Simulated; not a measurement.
A plane-wave DFT run (scalar-relativistic PAW potentials unless the input names others): input and command.

```yaml
crystal:
  lattice:
    - [5.1005865335, 0.0, 0.0]
    - [0.0, 5.5199467393, 0.0]
    - [0.0, 0.0, 23.8752606041]
  atoms:
    - { symbol: O, position: [0.6561199306, 0.9032433741, 0.3141326968] }
    - { symbol: O, position: [0.8438800694, 0.4032433741, 0.3141326968] }
    - { symbol: O, position: [0.1561199306, 0.7429284835, 0.3728961954] }
    - { symbol: O, position: [0.3438800694, 0.2429284835, 0.3728961954] }
    - { symbol: Ti, position: [0.0, 0.4052014574, 0.3919460591] }
    - { symbol: Ti, position: [0.5, 0.9052014574, 0.3919460591] }
    - { symbol: O, position: [0.6877601388, 0.6096288931, 0.4217572231] }
    - { symbol: O, position: [0.8122398612, 0.1096288931, 0.4217572231] }
    - { symbol: Ti, position: [0.0, 0.8140563289, 0.451568387] }
    - { symbol: Ti, position: [0.5, 0.3140563289, 0.451568387] }
    - { symbol: O, position: [0.1561199306, 0.4763293028, 0.4706182507] }
    - { symbol: O, position: [0.3438800694, 0.9763293028, 0.4706182507] }
    - { symbol: O, position: [0.6561199306, 0.3160144122, 0.5293817493] }
    - { symbol: O, position: [0.8438800694, 0.8160144122, 0.5293817493] }
    - { symbol: Ti, position: [0.5, 0.9782873862, 0.548431613] }
    - { symbol: Ti, position: [0.0, 0.4782873862, 0.548431613] }
    - { symbol: O, position: [0.1877601388, 0.1827148219, 0.5782427769] }
    - { symbol: O, position: [0.3122398612, 0.6827148219, 0.5782427769] }
    - { symbol: Ti, position: [0.5, 0.3871422576, 0.6080539409] }
    - { symbol: Ti, position: [0.0, 0.8871422576, 0.6080539409] }
    - { symbol: O, position: [0.6561199306, 0.0494152316, 0.6271038046] }
    - { symbol: O, position: [0.8438800694, 0.5494152316, 0.6271038046] }
    - { symbol: O, position: [0.1561199306, 0.889100341, 0.6858673032] }
    - { symbol: O, position: [0.3438800694, 0.389100341, 0.6858673032] }
basis:
  ecutwfc: "550 eV"
kpoints:
  mp_grid: { grid: [7, 6, 1] }
hamiltonian:
  xc: pbe
scf:
  occupations: { method: gaussian, width: 0.1 }
output:
  forces: true
  eigenvalues: true
  stress: true
efield:
  axis: 3
  dipole_correction: true
  ramp_width: 0.04
```

```bash
dft run input.yaml --threads 4 --pin off --max-ram 10240MiB --backend cpu --events-out ev --progress --plain --runs-dir out
```

Abridged log:
```
Pseudopotentials: kind: paw
Pseudopotential: O, paw, valence charge 6, recommended cutoff 420 eV (normal)
Pseudopotential: Ti, paw, valence charge 12, recommended cutoff 420 eV (normal)
Functional definition: PBE
Crystal: 24 atoms, lattice volume = 672.207 Å³
Basis set: ecut = 550 eV, 19701 PW (Γ), exchange–correlation on 80×90×384 points (8 copies of the dense FFT grid, shifted against one another)
Bands: 120, of which v1, the nominal top of the filled ones, is band 96 counted from 1 (95 counted from 0)
Symmetry: 2 space group operations
k-points: 16 of 42 (time reversal used)
Initial density: superposition of atomic densities (neutral atoms: chi_scale 0, normalization atom), corrected by the library's trained network
Initial wavefunctions: pseudopotential atomic-orbital guess
Functional: x = pbe(κ = 0.804, μ = 0.21951497), c = pbe(β = 0.06672455)
SCF iter   1: F=—  HF=-29090.666318 eV  |F-HF|=—  |Δ(HF+E_count)|=         —  Δρ=1.20e-2  dr2=1.25e0  ethr=1.77e-3  p= 0.000 e·Å  D=-6.51e-12 V/Å  ΔV_dip=0.00 eV  dr2_dipole=9.30e-7  V_vac-E_F(+/−)=9.20/9.20 eV  ⟨swp⟩=6.2  Hψ=8593  notcnv=0
efield: sawtooth ramp at fractional position 0.9800 (placed from the atoms, in the widest stretch of the axis that holds none; the zero of the levels goes with the place), width 0.0400; the density the first Hamiltonian is built on has a dipole p =  0.000 e·Å; the dipole correction subtracts the counter field D = -6.51e-12 V/Å, which shifts the + side's vacuum level by +0.00 eV against the − side's; the planar-averaged density in the ramp window peaks in size at 1.7e-5 e/Å³
SCF iter   2: F=—  HF=-29090.590718 eV  |F-HF|=—  |Δ(HF+E_count)|=   7.56e-2  Δρ=7.81e-3  dr2=4.08e-1  ethr=6.53e-4  p=0.000 e·Å  D=1.09e-5 V/Å  ΔV_dip= 0.00 eV  dr2_dipole=2.16e-6  V_vac-E_F(+/−)=9.11/9.11 eV  ⟨swp⟩=2.9  Hψ=3727  notcnv=0  defer=192
SCF iter   3: F=—  HF=-29090.554677 eV  |F-HF|=—  |Δ(HF+E_count)|=   3.60e-2  Δρ=3.26e-3  dr2=1.46e-1  ethr=2.13e-4  p= 0.000 e·Å  D=-1.38e-6 V/Å  ΔV_dip=0.00 eV  dr2_dipole=1.34e-7  V_vac-E_F(+/−)=9.16/9.16 eV  ⟨swp⟩=2.0  Hψ=2688  notcnv=0  defer=192
SCF iter   4: F=—  HF=-29090.549399 eV  |F-HF|=—  |Δ(HF+E_count)|=   5.28e-3  Δρ=1.30e-3  dr2=2.12e-2  ethr=7.59e-5  p= 0.000 e·Å  D=-2.21e-6 V/Å  ΔV_dip=0.00 eV  dr2_dipole=8.70e-11  V_vac-E_F(+/−)=9.17/9.17 eV  ⟨swp⟩=2.0  Hψ=2454  notcnv=0  defer=192
SCF iter   5: F=—  HF=-29090.549001 eV  |F-HF|=—  |Δ(HF+E_count)|=   3.98e-4  Δρ=5.15e-4  dr2=2.19e-3  ethr=1.10e-5  p=0.000 e·Å  D=4.29e-7 V/Å  ΔV_dip= 0.00 eV  dr2_dipole=3.62e-9  V_vac-E_F(+/−)=9.17/9.17 eV  ⟨swp⟩=2.0  Hψ=2294  notcnv=0  defer=192
SCF iter   6: F=—  HF=-29090.549035 eV  |F-HF|=—  |Δ(HF+E_count)|=   3.42e-5  Δρ=1.45e-4  dr2=1.75e-4  ethr=1.14e-6  p=0.000 e·Å  D=5.65e-7 V/Å  ΔV_dip= 0.00 eV  dr2_dipole=1.12e-12  V_vac-E_F(+/−)=9.18/9.18 eV  ⟨swp⟩=2.0  Hψ=2714  notcnv=0  defer=192
SCF iter   7: F=—  HF=-29090.549131 eV  |F-HF|=—  |Δ(HF+E_count)|=   9.60e-5  Δρ=4.50e-5  dr2=2.35e-5  ethr=9.09e-8  p=0.000 e·Å  D=3.23e-7 V/Å  ΔV_dip= 0.00 eV  dr2_dipole=2.79e-11  V_vac-E_F(+/−)=9.18/9.18 eV  ⟨swp⟩=2.1  Hψ=2749  notcnv=0  defer=192
SCF iter   8: F=—  HF=-29090.549058 eV  |F-HF|=—  |Δ(HF+E_count)|=   7.34e-5  Δρ=1.59e-5  dr2=2.23e-6  ethr=1.22e-8  p=0.000 e·Å  D=9.16e-8 V/Å  ΔV_dip= 0.00 eV  dr2_dipole=2.30e-12  V_vac-E_F(+/−)=9.18/9.18 eV  ⟨swp⟩=2.2  Hψ=2764  notcnv=0  defer=191
SCF iter   9: F=-29090.549058 eV  HF=-29090.549058 eV  |F-HF|=3.38e-7  |Δ(HF+E_count)|=   1.56e-7  Δρ=3.22e-6  dr2=7.78e-8  ethr=5.21e-11  p=0.000 e·Å  D=1.88e-8 V/Å  ΔV_dip= 0.00 eV  dr2_dipole=3.33e-14  V_vac-E_F(+/−)=9.18/9.18 eV  ⟨swp⟩=13.6  Hψ=10954  notcnv=0
SCF 1 converged in 9 iterations: F = -29090.549058 eV  dr2 = 7.78e-8
SCF converged after 9 iterations
Free energy (F): -29090.549058 eV
Harris-Foulkes:  -29090.549058 eV  (|F-HF|=3.38e-7)
Internal energy: -29090.465044 eV  (E = F + TS)
E sigma→0 (E₀):  -29090.507051 eV
Entropy (-TS):   -0.084014 eV (-3.501 meV/atom)
Fermi energy:    -1.809534 eV
Dipole field:    D = 0.000000 V/Å  (p = 0.000001 e·Å, saw-weighted, corrected)
Work function:   Φ+ = 9.1830 eV   Φ− = 9.1830 eV
Levels:          The Fermi level and band energies are counted from a zero that moves with the ramp; work functions are not
--- Forces (eV/Å), atoms counted from 1 ---
  atom   1  O     -1.48559971    -0.13502858     4.18279851
  atom   2  O      1.48559971    -0.13502858     4.18279851
  atom   3  O      0.10081434    -0.06651134     3.35321417
  atom   4  O     -0.10081434    -0.06651134     3.35321417
  atom   5  Ti    -0.22190913    -0.40984128    -8.13889084
  atom   6  Ti     0.22190913    -0.40984128    -8.13889084
  atom   7  O      0.21233683    -0.30045826     1.39964864
  atom   8  O     -0.21233683    -0.30045826     1.39964864
  atom   9  Ti     0.52113682     1.00439551    -1.99040275
  atom  10  Ti    -0.52113682     1.00439551    -1.99040275
  atom  11  O      0.05350380     0.35508035     0.92711482
  atom  12  O     -0.05350380     0.35508035     0.92711482
  atom  13  O      0.05350374    -0.35508057    -0.92711445
  atom  14  O     -0.05350374    -0.35508057    -0.92711445
  atom  15  Ti     0.52113676    -1.00439562     1.99040234
  atom  16  Ti    -0.52113676    -1.00439562     1.99040234
  atom  17  O      0.21233692     0.30045825    -1.39964912
  atom  18  O     -0.21233692     0.30045825    -1.39964912
  atom  19  Ti    -0.22190879     0.40984131     8.13889002
  atom  20  Ti     0.22190879     0.40984131     8.13889002
  atom  21  O      0.10081399     0.06651122    -3.35321450
  atom  22  O     -0.10081399     0.06651122    -3.35321450
  atom  23  O     -1.48559904     0.13502836    -4.18279699
  atom  24  O      1.48559904     0.13502836    -4.18279699
--- Stress (GPa, compression-positive) ---
       -2.445992       0.000000       0.000000
        0.000000      -0.761993       0.962138
        0.000000       0.962138      -8.298401
  P = ⅓ Tr σ = -3.8355 GPa (-38.355 kbar)
```

Apart from outputs and empty bands, the input differs from a reference run on usual settings in basis.ecutwfc: 420 → "550 eV". The reference, at the same geometry (not necessarily relaxed), gave pressure -3.84 GPa (averaged over a cell that holds vacuum), largest force 8.153 eV/Å, gap on the mesh 0.04 eV. This run converged in 9 SCF iterations (reference: 10) with an energy at zero smearing 4.21 meV/atom below the reference's, pressure -3.84 GPa (averaged over a cell that holds vacuum), largest force 8.152 eV/Å, gap on the mesh 0.04 eV.

Time: 61 s on 4 threads of Intel(R) Xeon(R) Platinum 8259CL CPU @ 2.50GHz (Skylake/Cascade Lake), with other jobs on the host, peak memory 3.1 GiB.